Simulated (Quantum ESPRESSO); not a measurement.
# MnSe (P1) in Quantum ESPRESSO: convergence with smearing width

Aim: find how far smearing width must go before the results for MnSe settle, at PBEsol. This setting moves, with any that are tied to it; all else stays.

Everything below comes from runs of Quantum ESPRESSO 7.5. Logs are shortened: lines on timing, memory, paths and dates and some standing lists are left out, and cuts for length are marked.

## (1) The cell of the first run

The typed cell holds 2 atoms: a = 3.867 Å, b = 3.867 Å, c = 3.867 Å, α = 60.00°, β = 60.00°, γ = 60.00°.

The cell is a database's computed one.

The cell isn't the ideal one: atoms moved at random, drawn with an rms of 0.05 Å.

## (2) With smearing width 0.5 eV

Input file pw.in:

```
&CONTROL
  calculation = 'scf'
  prefix = 'pwscf'
  outdir = './tmp'
  pseudo_dir = './pseudo'
  tprnfor = .true.
  tstress = .true.
  disk_io = 'nowf'
/
&SYSTEM
  ibrav = 0
  nat = 2
  ntyp = 2
  ecutwfc = 45
  ecutrho = 360
  nbnd = 20
  occupations = 'smearing'
  smearing = 'mv'
  degauss = 0.03674932
  nspin = 2
  starting_magnetization(1) = 0
  starting_magnetization(2) = 0.2667
/
&ELECTRONS
  conv_thr = 4d-10
  electron_maxstep = 120
  mixing_beta = 0.3
/
ATOMIC_SPECIES
Se    78.9710 se_pbesol_v1.uspp.F.UPF
Mn    54.9380 mn_pbesol_v1.5.uspp.F.UPF
CELL_PARAMETERS angstrom
   0.0000000000    2.7342916492    2.7342916492
   2.7342916492    0.0000000000    2.7342916492
   2.7342916492    2.7342916492    0.0000000000
ATOMIC_POSITIONS crystal
Se     0.4918390000    0.4930540000    0.5205100000
Mn     0.0010200000    0.0131620000   -0.0168520000
K_POINTS automatic
6 6 6 0 0 0
```

Potentials or basis: GBRV 1.5 PBEsol.

Command:

```bash
OMP_NUM_THREADS=1 pw.x -in pw.in > pw.out
```

Wall time 81 s (1 thread of Intel Xeon Platinum 8559C (Emerald Rapids), shared host); peak memory 0.24 GiB.

Results:

- Free energy: -3461.4963 eV
- Pressure: -5.9 GPa
- Largest force: 0.238 eV/Å
- Band gap on the k mesh: none (metal or under the smearing width)
- Net moment: 4.69 μB per cell
- Absolute moment: 4.69 μB per cell
- Site moments: Se +0.09; Mn +4.22 μB
- Valence electrons inside the program's atomic spheres: Se 4.16; Mn 13.26

## (3) With smearing width 0.3 eV

Changes to pw.in since step 2:

```diff
@@ -18,3 +18,3 @@
   smearing = 'mv'
-  degauss = 0.03674932
+  degauss = 0.02204959
   nspin = 2
```

Potentials or basis: GBRV 1.5 PBEsol.

Command:

```bash
OMP_NUM_THREADS=1 pw.x -in pw.in > pw.out
```

It took 79 s on 1 thread of Intel Xeon Platinum 8559C (Emerald Rapids), shared host; peak memory 0.24 GiB.

Results:

| Item | Value |
| --- | --- |
| Free energy | -3461.4880 eV |
| Pressure | -6.1 GPa |
| Largest force | 0.242 eV/Å |
| Band gap on the k mesh | none (metal or under the smearing width) |
| Net moment | 4.66 μB per cell |
| Absolute moment | 4.66 μB per cell |
| Site moments | Se +0.09; Mn +4.21 μB |
| Valence electrons inside the program's atomic spheres | Se 4.16; Mn 13.26 |

## (4) With smearing width 0.2 eV

Changes to pw.in since step 3:

```diff
@@ -18,3 +18,3 @@
   smearing = 'mv'
-  degauss = 0.02204959
+  degauss = 0.01469973
   nspin = 2
```

Command:

```bash
OMP_NUM_THREADS=1 pw.x -in pw.in > pw.out
```

Wall time 82 s (1 thread of Intel Xeon Platinum 8559C (Emerald Rapids), shared host); peak memory 0.24 GiB.

Results:

```yaml
Free_energy: -3461.4832 eV
Pressure: -6.2 GPa
Largest_force: 0.246 eV/Å
Band_gap_on_the_k_mesh: none (metal or under the smearing width)
Net_moment: 4.65 μB per cell
Absolute_moment: 4.65 μB per cell
Site_moments: Se +0.09; Mn +4.20 μB
Valence_electrons_inside_the_program's_atomic_spheres: Se 4.16; Mn 13.26
```

## (5) With smearing width 0.136 eV

Changes to pw.in since step 4:

```diff
@@ -18,3 +18,3 @@
   smearing = 'mv'
-  degauss = 0.01469973
+  degauss = 0.00999582
   nspin = 2
```

Command:

```bash
OMP_NUM_THREADS=1 pw.x -in pw.in > pw.out
```

It took 78 s on 1 thread of Intel Xeon Platinum 8559C (Emerald Rapids), shared host; peak memory 0.24 GiB.

What came out:

| Property | Result |
| --- | --- |
| Free energy | -3461.4817 eV |
| Pressure | -6.3 GPa |
| Largest force | 0.251 eV/Å |
| Band gap on the k mesh | none (metal or under the smearing width) |
| Net moment | 4.65 μB per cell |
| Absolute moment | 4.65 μB per cell |
| Site moments | Se +0.09; Mn +4.20 μB |
| Valence electrons inside the program's atomic spheres | Se 4.16; Mn 13.26 |

## (6) With smearing width 0.1 eV

Changes to pw.in since step 5:

```diff
@@ -18,3 +18,3 @@
   smearing = 'mv'
-  degauss = 0.00999582
+  degauss = 0.00734986
   nspin = 2
```

Potentials or basis: GBRV 1.5 PBEsol.

Command:

```bash
OMP_NUM_THREADS=1 pw.x -in pw.in > pw.out
```

Run time: 80 s. Hardware: 1 thread of Intel Xeon Platinum 8559C (Emerald Rapids), shared host; peak memory 0.25 GiB.

The run converged. Its results:

* Free energy: -3461.4818 eV
* Pressure: -6.3 GPa
* Largest force: 0.254 eV/Å
* Band gap on the k mesh: none (metal or under the smearing width)
* Net moment: 4.65 μB per cell
* Absolute moment: 4.65 μB per cell
* Site moments: Se +0.09; Mn +4.20 μB
* Valence electrons inside the program's atomic spheres: Se 4.16; Mn 13.26

## (7) With smearing width 0.05 eV

Changes to pw.in since step 6:

```diff
@@ -18,3 +18,3 @@
   smearing = 'mv'
-  degauss = 0.00734986
+  degauss = 0.00367493
   nspin = 2
```

Command:

```bash
OMP_NUM_THREADS=1 pw.x -in pw.in > pw.out
```

It took 77 s on 1 thread of Intel Xeon Platinum 8559C (Emerald Rapids), shared host; peak memory 0.25 GiB.

It converged, with:

* Free energy: -3461.4819 eV
* Pressure: -6.3 GPa
* Largest force: 0.258 eV/Å
* Band gap on the k mesh: none (metal or under the smearing width)
* Net moment: 4.65 μB per cell
* Absolute moment: 4.65 μB per cell
* Site moments: Se +0.09; Mn +4.20 μB
* Valence electrons inside the program's atomic spheres: Se 4.16; Mn 13.26

## (8) With smearing width 0.025 eV

Changes to pw.in since step 7:

```diff
@@ -18,3 +18,3 @@
   smearing = 'mv'
-  degauss = 0.00367493
+  degauss = 0.00183747
   nspin = 2
```

Command:

```bash
OMP_NUM_THREADS=1 pw.x -in pw.in > pw.out
```

Run time: 85 s. Hardware: 1 thread of Intel Xeon Platinum 8559C (Emerald Rapids), shared host; peak memory 0.24 GiB.

The run converged. Its results:

| Property | Result |
| --- | --- |
| Free energy | -3461.4817 eV |
| Pressure | -6.4 GPa |
| Largest force | 0.258 eV/Å |
| Band gap on the k mesh | none (metal or under the smearing width) |
| Net moment | 4.64 μB per cell |
| Absolute moment | 4.64 μB per cell |
| Site moments | Se +0.09; Mn +4.19 μB |
| Valence electrons inside the program's atomic spheres | Se 4.16; Mn 13.26 |

## (9) With smearing width 0.01 eV

Changes to pw.in since step 8:

```diff
@@ -18,3 +18,3 @@
   smearing = 'mv'
-  degauss = 0.00183747
+  degauss = 0.00073499
   nspin = 2
```

Potentials or basis: GBRV 1.5 PBEsol.

Command:

```bash
OMP_NUM_THREADS=1 pw.x -in pw.in > pw.out
```

pw.out:

```text
This program is part of the open-source Quantum ESPRESSO suite
     for quantum simulation of materials; please cite
[... 6 lines left out ...]
     --------------------
     sticks:   dense  smooth     PW     G-vecs:    dense   smooth      PW
     Sum        1333     661    199                31879    11191    1917

     Using Slab Decomposition

     bravais-lattice index     =            0
     lattice parameter (alat)  =       7.3073  a.u.
     unit-cell volume          =     275.9060 (a.u.)^3
     number of atoms/cell      =            2
     number of atomic types    =            2
     number of electrons       =        21.00
     number of Kohn-Sham states=           20
     kinetic-energy cutoff     =      45.0000  Ry
     charge density cutoff     =     360.0000  Ry
     scf convergence threshold =      4.0E-10
     mixing beta               =       0.3000
     number of iterations used =            8  plain     mixing
     Exchange-correlation= SLA  PW   PSX  PSC
                           (   1   4  10   8   0   0   0)

     celldm(1)=   7.307330  celldm(2)=   0.000000  celldm(3)=   0.000000
     celldm(4)=   0.000000  celldm(5)=   0.000000  celldm(6)=   0.000000

[... 8 lines left out ...]
               b(3) = (  0.707107  0.707107 -0.707107 )

     PseudoPot. # 1 for Se read from file:
     se_pbesol_v1.uspp.F.UPF
     Pseudo is Ultrasoft + core correction, Zval =  6.0
     Generated by new atomic code, or converted to UPF format
     Using radial grid of  877 points,  6 beta functions with:
                l(1) =   0
                l(2) =   0
                l(3) =   1
                l(4) =   1
                l(5) =   2
                l(6) =   2
     Q(r) pseudized with  8 coefficients,  rinner =    1.300   1.300   1.300
                                                       1.300   1.300

     PseudoPot. # 2 for Mn read from file:
     mn_pbesol_v1.5.uspp.F.UPF
     Pseudo is Ultrasoft + core correction, Zval = 15.0
     Generated by new atomic code, or converted to UPF format
     Using radial grid of  859 points,  6 beta functions with:
                l(1) =   0
                l(2) =   0
                l(3) =   1
                l(4) =   1
                l(5) =   2
                l(6) =   2
     Q(r) pseudized with  8 coefficients,  rinner =    0.950   0.950   0.950
                                                       0.950   0.950

     atomic species   valence    mass     pseudopotential
     Se                6.00    78.97100     Se( 1.00)
     Mn               15.00    54.93800     Mn( 1.00)

     Starting magnetic structure
     atomic species   magnetization
     Se              0.000
     Mn              0.267

     No symmetry found

   Cartesian axes

     site n.     atom                  positions (alat units)
         1        Se     tau(   1) = (   0.7166980   0.7158388   0.6964245  )
         2        Mn     tau(   2) = (  -0.0026092  -0.0111949   0.0100282  )

     number of k points=   112  Marzari-Vanderbilt smearing, width (Ry)=  0.0007

     Number of k-points >= 100: set verbosity='high' to print them.

     Dense  grid:    31879 G-vectors     FFT dimensions: (  45,  45,  45)

     Smooth grid:    11191 G-vectors     FFT dimensions: (  32,  32,  32)

     Check: negative core charge=   -0.000008
     Generating pointlists ...
     new r_m :   0.2833 (alat units)  2.0702 (a.u.) for type    1
     new r_m :   0.2833 (alat units)  2.0702 (a.u.) for type    2

     Initial potential from superposition of free atoms

     starting charge      20.4999, renormalised to      21.0000
     Starting wfcs are   17 randomized atomic wfcs +    3 random wfcs

     Self-consistent Calculation

     iteration #  1     ecut=    45.00 Ry     beta= 0.30
     Davidson diagonalization with overlap
     ethr =  1.00E-02,  avg # of iterations =  6.0

     total energy              =    -254.23123856 Ry
     estimated scf accuracy    <       0.68025067 Ry

     total magnetization       =     4.48 Bohr mag/cell
     absolute magnetization    =     4.48 Bohr mag/cell

     iteration #  2     ecut=    45.00 Ry     beta= 0.30
     Davidson diagonalization with overlap
     ethr =  3.24E-03,  avg # of iterations =  1.6

     total energy              =    -254.39376490 Ry
     estimated scf accuracy    <       0.08273040 Ry

     total magnetization       =     4.44 Bohr mag/cell
     absolute magnetization    =     4.44 Bohr mag/cell

     iteration #  3     ecut=    45.00 Ry     beta= 0.30
     Davidson diagonalization with overlap
     ethr =  3.94E-04,  avg # of iterations =  1.6

     total energy              =    -254.41054893 Ry
     estimated scf accuracy    <       0.00854553 Ry

     total magnetization       =     4.57 Bohr mag/cell
     absolute magnetization    =     4.57 Bohr mag/cell
[... 7 lines left out ...]
     total energy              =    -254.41367513 Ry
     estimated scf accuracy    <       0.00320006 Ry

     total magnetization       =     4.59 Bohr mag/cell
     absolute magnetization    =     4.59 Bohr mag/cell

     iteration #  5     ecut=    45.00 Ry     beta= 0.30
     Davidson diagonalization with overlap
     ethr =  1.52E-05,  avg # of iterations =  2.7

     negative rho (up, down):  0.000E+00 1.116E-04

     total energy              =    -254.41413202 Ry
     estimated scf accuracy    <       0.00010379 Ry

     total magnetization       =     4.64 Bohr mag/cell
     absolute magnetization    =     4.64 Bohr mag/cell

     iteration #  6     ecut=    45.00 Ry     beta= 0.30
     Davidson diagonalization with overlap
     c_bands:  1 eigenvalues not converged
     ethr =  4.94E-07,  avg # of iterations =  5.7

     negative rho (up, down):  0.000E+00 1.246E-04

     total energy              =    -254.41420278 Ry
     estimated scf accuracy    <       0.00004911 Ry

     total magnetization       =     4.64 Bohr mag/cell
     absolute magnetization    =     4.64 Bohr mag/cell

     iteration #  7     ecut=    45.00 Ry     beta= 0.30
     Davidson diagonalization with overlap
     ethr =  2.34E-07,  avg # of iterations =  1.9

     negative rho (up, down):  0.000E+00 1.224E-04

     total energy              =    -254.41420892 Ry
     estimated scf accuracy    <       0.00000352 Ry

     total magnetization       =     4.64 Bohr mag/cell
     absolute magnetization    =     4.64 Bohr mag/cell

     iteration #  8     ecut=    45.00 Ry     beta= 0.30
     Davidson diagonalization with overlap
     ethr =  1.68E-08,  avg # of iterations =  3.5

     negative rho (up, down):  0.000E+00 1.222E-04

     total energy              =    -254.41421134 Ry
     estimated scf accuracy    <       0.00000111 Ry
[... 25 lines left out ...]
     total magnetization       =     4.64 Bohr mag/cell
     absolute magnetization    =     4.64 Bohr mag/cell

     iteration # 11     ecut=    45.00 Ry     beta= 0.30
     Davidson diagonalization with overlap
     ethr =  4.65E-11,  avg # of iterations =  2.9

     negative rho (up, down):  0.000E+00 1.222E-04

     total energy              =    -254.41421176 Ry
     estimated scf accuracy    <          1.2E-09 Ry

     total magnetization       =     4.64 Bohr mag/cell
     absolute magnetization    =     4.64 Bohr mag/cell

     iteration # 12     ecut=    45.00 Ry     beta= 0.30
     Davidson diagonalization with overlap
     ethr =  5.65E-12,  avg # of iterations =  3.3

     negative rho (up, down):  0.000E+00 1.222E-04

     Magnetic moment per site  (integrated on atomic sphere of radius R)
     atom   1 (R=0.283)  charge=  4.1573  magn=  0.0836
     atom   2 (R=0.283)  charge= 13.2596  magn=  4.1912

     End of self-consistent calculation

     Number of k-points >= 100: set verbosity='high' to print the bands.

     the Fermi energy is     9.4032 ev

!    total energy              =    -254.41421176 Ry
     estimated scf accuracy    <          2.7E-10 Ry
     smearing contrib. (-TS)   =       0.00000123 Ry
     internal energy E=F+TS    =    -254.41421299 Ry

     The total energy is F=E-TS. E is the sum of the following terms:
     one-electron contribution =    -141.66030923 Ry
     hartree contribution      =      77.79123385 Ry
     xc contribution           =     -55.83915961 Ry
     ewald contribution        =    -134.70597801 Ry

     total magnetization       =     4.64 Bohr mag/cell
     absolute magnetization    =     4.64 Bohr mag/cell

     convergence has been achieved in  12 iterations

     negative rho (up, down):  0.000E+00 1.222E-04

     Forces acting on atoms (cartesian axes, Ry/au):

     atom    1 type  1   force =    -0.00377880   -0.00641744    0.00670192
     atom    2 type  2   force =     0.00377880    0.00641744   -0.00670192

     Total force =     0.014169     Total SCF correction =     0.000024

     Computing stress (Cartesian axis) and pressure

     negative rho (up, down):  0.000E+00 1.222E-04
          total   stress  (Ry/bohr**3)                   (kbar)     P=      -64.39
  -0.00045480   0.00000035  -0.00000036          -66.90        0.05       -0.05
   0.00000035  -0.00043060  -0.00000023            0.05      -63.34       -0.03
  -0.00000036  -0.00000023  -0.00042772           -0.05       -0.03      -62.92

=------------------------------------------------------------------------------=
   JOB DONE.
=------------------------------------------------------------------------------=
```

Wall time 79 s (1 thread of Intel Xeon Platinum 8559C (Emerald Rapids), shared host); peak memory 0.25 GiB.

Results:

| Item | Value |
| --- | --- |
| Free energy | -3461.4817 eV |
| Pressure | -6.4 GPa |
| Largest force | 0.258 eV/Å |
| Band gap on the k mesh | none (metal or under the smearing width) |
| Net moment | 4.64 μB per cell |
| Absolute moment | 4.64 μB per cell |
| Site moments | Se +0.08; Mn +4.19 μB |
| Valence electrons inside the program's atomic spheres | Se 4.16; Mn 13.26 |

## (10) Result

| smearing width | energy less the tightest run, at zero smearing (meV/atom) | pressure (GPa) | largest force (eV/Å) | absolute moment (μB) | SCF cycles | CPU time (s) | peak memory (GiB) |
| --- | --- | --- | --- | --- | --- | --- | --- |
| 0.5 eV | -7.32 | -5.88 | 0.238 | 4.69 | 13 | 80 | 0.24 |
| 0.3 eV | -3.15 | -6.14 | 0.242 | 4.66 | 12 | 79 | 0.24 |
| 0.2 eV | -0.74 | -6.24 | 0.246 | 4.65 | 12 | 82 | 0.24 |
| 0.136 eV | 0.00 | -6.33 | 0.251 | 4.65 | 12 | 78 | 0.24 |
| 0.1 eV | -0.03 | -6.33 | 0.254 | 4.65 | 12 | 80 | 0.25 |
| 0.05 eV | -0.11 | -6.30 | 0.258 | 4.65 | 12 | 77 | 0.25 |
| 0.025 eV | -0.01 | -6.40 | 0.258 | 4.64 | 13 | 84 | 0.24 |
| 0.01 eV | 0.00 | -6.44 | 0.258 | 4.64 | 12 | 79 | 0.25 |

Against the tightest run, the energy stays within 1 meV/atom from 0.2 eV on; the pressure stays within 0.1 GPa from 0.025 eV on; the largest force stays within 0.005 eV/Å from 0.1 eV on; the absolute moment stays within 0.02 μB from 0.2 eV on. Narrower smearing needs a denser k mesh, so at a fixed mesh the narrowest width isn't the most accurate. The tightest run that finished is the yardstick and may itself not be fully converged.

Caveats: a cell with one magnetic atom can't hold antiferromagnetic order, which such compounds often take; semilocal functionals often make such compounds metallic where correlation or magnetic order opens a gap, which also shifts bond lengths.
